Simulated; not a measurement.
## Pressure coefficients of AgI

```xyz
4
Lattice="4.5800 0.0000 0.0000 0.0000 4.5800 0.0000 0.0000 0.0000 6.0000" Properties=species:S:1:pos:R:3 pbc="T T T"
Ag    0.0000    0.0000    0.0000
Ag    2.2900    2.2900    0.0000
I     2.2900    0.0000    1.8000
I     0.0000    2.2900    4.2000
```

The cell is COD entry 1509387, as deposited and not checked against the literature; nothing was relaxed.

No spin–orbit coupling, which matters for the heavy atoms here.

These are results of DFT, PBE, all-electron LAPW, scalar-relativistic, not measurements.

The runs use a Γ-centred 5×5×4 k mesh, Fermi–Dirac smearing of 0.01 eV, basis error target 1 meV/atom, no spin polarisation.

The cell is scaled evenly with fractional coordinates held. Semilocal gaps are too small, but their slopes carry over better.

```
V/V(cell)  P (GPa)  gap on the k mesh (eV)
   0.9600     2.24                   1.293
   0.9800     1.40                   1.299
   0.9900     1.01                   1.303
   1.0000     0.65                   1.306
   1.0100     0.31                   1.309
   1.0200     0.00                   1.313
   1.0400    -0.58                   1.319
   1.0600    -1.09                   1.325
```

From the rows at 0.9900 and 1.0100, what is the bulk modulus at the cell's volume?

B = −ΔP/Δln V = −[(0.31) − (1.01)]/0.02000 = 35.0 GPa.

What are the gap's volume deformation potential and pressure coefficient?

dEg/dln V = (1.309 − 1.303)/0.02000 = 0.30 eV, and dEg/dP = −(dEg/dln V)/B = -8.6 meV/GPa: pressure narrows the gap.

Predict the row at V/V(cell) = 0.9400. How far is a linear estimate of P off?

P = 3.20 GPa, gap 1.286 eV. The linear estimate P(cell) − B ln(V/V(cell)) = 2.82 GPa misses by 0.38 GPa, since the modulus grows under compression.

Timing: 9 timed runs behind this (inputs of 4 atoms) took 18 to 39 s of wall time each (median 37 s), on one thread of Arm Neoverse V2 or Intel Xeon 6975P-C (Granite Rapids). Launch command: `dft run input.yaml --threads 1 --pin off --max-ram 4096MiB --backend cpu --events-out ev --progress --plain --runs-dir out`. The hosts were shared, so the times are rough. The program was a development build.
